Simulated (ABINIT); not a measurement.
# BaO2 in ABINIT: the effect of functional

Crystal: BaO2.

```
Ba O
1.0
    -1.90080    1.90080    3.38930
     1.90080   -1.90080    3.38930
     1.90080    1.90080   -3.38930
Ba O
1 2
Direct
  0.00000 0.00000 0.00000
  0.60930 0.60930 0.00000
  0.39070 0.39070 0.00000
```

Alike in all runs:

```yaml
Program: ABINIT 10.8.3 (patched build)
Task: band structure
k_mesh: 10 × 10 × 10
Occupations: fermi-dirac, width 0.05 eV
Spin: no spin polarisation
```

| functional | potentials or basis | cutoff | gap on the mesh (eV) | pressure (GPa) | largest force (eV/Å) |
| --- | --- | --- | --- | --- | --- |
| r2SCAN | JTH PAW PBE v2.0 | 762 eV | ? | ? | ? |
| LDA | JTH PAW LDA v2.0 | 626 eV | 1.96 | -3.7 | 0.55 |
| PBEsol | JTH PAW PBE v2.0 | 626 eV | 2.01 | -0.3 | 0.25 |

Task: What does the run with functional r2SCAN give?

Result: gap on the mesh 2.60 eV; pressure 2.2 GPa; largest force 0.14 eV/Å.

Caveats: this set's barium file shifts pressures by 1.5 GPa and gaps by 0.1 eV against other sets; spin-orbit coupling is left out, which moves the levels of the heavy elements; the atomic spheres overlap; the PAW data sets were made with another functional, which shifts forces and pressure a little (some runs).

Runs at the PBE level aren't shown here.

Wall-clock times with 3 atoms in the input: LDA band structure, 2.5 min on one thread of Arm Neoverse V2; PBEsol band structure, 2.7 min on one thread of Arm Neoverse V2; r2SCAN band structure, 8.1 min on one thread of Intel Xeon 6975P-C (Granite Rapids). Launch command: `abinit run.abi > log 2>&1`. The times give a sense of scale, and aren't a controlled comparison. The hosts were shared, so the times are rough.
